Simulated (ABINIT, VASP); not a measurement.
LaN: band gap by level of theory

```cif
data_structure
_symmetry_space_group_name_H-M 'P4/nmm:1'
_symmetry_Int_Tables_number 129
_cell_length_a 4.4585
_cell_length_b 4.4585
_cell_length_c 3.7561
_cell_angle_alpha 90.000
_cell_angle_beta 90.000
_cell_angle_gamma 90.000
_cell_volume 74.66
loop_
_atom_site_label
_atom_site_type_symbol
_atom_site_symmetry_multiplicity
_atom_site_Wyckoff_symbol
_atom_site_fract_x
_atom_site_fract_y
_atom_site_fract_z
_atom_site_occupancy
La1 La 2 c 0.00000 0.50000 0.73851 1
N1 N 2 a 0.00000 0.00000 0.00000 1
```

The cell comes from a database or a generator and needn't be the stable form of this composition.

```tsv
rung	level	program and potentials	cutoff (eV)	k mesh	task	band gap (eV)	notes
LDA	LDA	ABINIT, JTH PAW LDA v2.0	707	6 × 6 × 7	band structure	1.59	from the band path
LDA	LDA	VASP, LDA PAW files La, N, 520 eV	520	6 × 6 × 8	band structure	(a)	from the band path
G0W0	G0W0 on LDA	VASP, LDA PAW files La_GW, N_GW, 500 eV	500	4 × 4 × 4	G0W0 quasiparticle levels	1.95	bands, basis or mesh of the many-body step not converged; response cutoff 150 eV, bands 327
evGW0	evGW0 (4 iterations) on LDA	VASP, LDA PAW files La_GW, N_GW, 500 eV	500	4 × 4 × 4	evGW0 quasiparticle levels	2.10	bands, basis or mesh of the many-body step not converged; response cutoff 150 eV, bands 327
```

All rows: no spin polarisation. Gaps are the least found on the k mesh or the band path, and a mesh can miss the band edges. Meshes differ between rows, which moves values too. All levels ran on this one cell, unrelaxed unless noted. Meshes are those of the run's cell of 4 atoms unless a note names another. Runs on faulty files, with rough fits or with known faults for this quantity aren't shown. PBE isn't shown for this crystal. No row holds spin-orbit coupling.

**Question.** Estimate the value left out from the other rows.

**Answer.** (a) 1.60 eV.

Wall times: LDA band structure in ABINIT, 2.1 min on one thread. Between them, the runs used 1 to 4 threads or MPI ranks of various AMD EPYC and Intel Xeon processors. The times give a sense of scale, and aren't a controlled comparison. The hosts were shared with other jobs, which can slow a run.
